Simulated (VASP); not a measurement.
A calculation with VASP 6.6.1 of CsH (native input, structure from a POSCAR):

The input INCAR:

```
ALGO = Normal ; EDIFF = 1E-7
ENCUT = 550 ; GGA = RP
ISIF = 2 ; ISMEAR = 0
LASPH = T ; LCHARG = F
LREAL = F ; LWAVE = F
NBANDS = 12 ; NELM = 60
PREC = Accurate ; SIGMA = 0.05
```

Contents of KPOINTS:

```
k-points
0
Gamma
  7 7 7
```

File POSCAR:

```
CsH
1.0
    3.8184085400      0.0000000000      0.0000000000
    0.0000000000      3.8184085400      0.0000000000
    0.0000000000      0.0000000000      3.8184085400
Cs H
1 1
Direct
    0.0000000000      0.0000000000      0.0000000000
    0.5000000000      0.5000000000      0.5000000000
```

Potentials or basis: VASP PAW PBE potentials, release 64 (Cs_sv_GW, H_GW).

Launch:

```console
$ cat potpaw_PBE.64/Cs_sv_GW/POTCAR potpaw_PBE.64/H_GW/POTCAR > POTCAR
$ mpirun -np 1 vasp_std > vasp.out
```

The cell comes from a database or a generator and needn't be the stable form of this composition.

Q: Write the same calculation in another form: ASE script, structure by space group and Wyckoff sites.

A: As run:

File run.py:

```python
from ase.calculators.vasp import Vasp
from ase.dft.bandgap import bandgap
from ase.spacegroup import crystal

atoms = crystal(
    ['Cs', 'H'],
    basis=[[0.0, 0.0, 0.0], [0.5, 0.5, 0.5]],
    spacegroup=221,
    setting=1,
    cellpar=[3.81840854, 3.81840854, 3.81840854, 90.0, 90.0, 90.0],
    primitive_cell=True,
)
calc = Vasp(
    directory='calc',
    xc='rpbe',
    pp='PBE',
    setups='gw',
    prec='Accurate',
    encut=550,
    ediff=1e-06,
    ismear=0,
    sigma=0.05,
    lreal=False,
    lasph=True,
    nelm=60,
    algo='Normal',
    isif=2,
    lwave=False,
    lcharg=True,
    lelf=True,
    lvhar=True,
    kpts=[7, 7, 7],
    gamma=True,
    nbands=12,
)
atoms.calc = calc

print('energy (eV):', atoms.get_potential_energy())
print('free energy (eV):', atoms.get_potential_energy(force_consistent=True))
print('forces (eV/A):')
print(atoms.get_forces())
print('stress (eV/A^3, Voigt):', atoms.get_stress())
print('Fermi level (eV):', calc.get_fermi_level())
gap, top, bottom = bandgap(calc)
print('band gap (eV):', gap, 'from (spin, k, band)', top, 'to', bottom)
```

Potentials or basis: VASP PAW PBE potentials, release 64 (Cs_sv_GW, H_GW).

Command:

```bash
$ python run.py
```

Both were run:

|  | native input, structure from a POSCAR | ASE script, structure by space group and Wyckoff sites |
| --- | --- | --- |
| Pressure | 1.6 GPa | 1.6 GPa |
| Band gap on the k mesh | 3.27 eV, indirect (least direct gap 3.33 eV) | 3.27 eV, indirect (least direct gap 3.33 eV) |

Keys that steer only the numerical path or the files written may differ.

Caveat: the PAW data sets were made with another functional, which shifts forces and pressure a little; spin-orbit coupling is left out, which moves the levels of the heavy elements; an odd mesh through Γ misses points on the zone boundary, where band edges often lie.

Of two timed runs behind this (RPBE single point; inputs of 2 atoms), the shorter took 13 s of wall time and the longer 24 s, on one MPI rank of Intel Xeon 6975P-C (Granite Rapids). The hosts were shared with other jobs, which can slow a run.
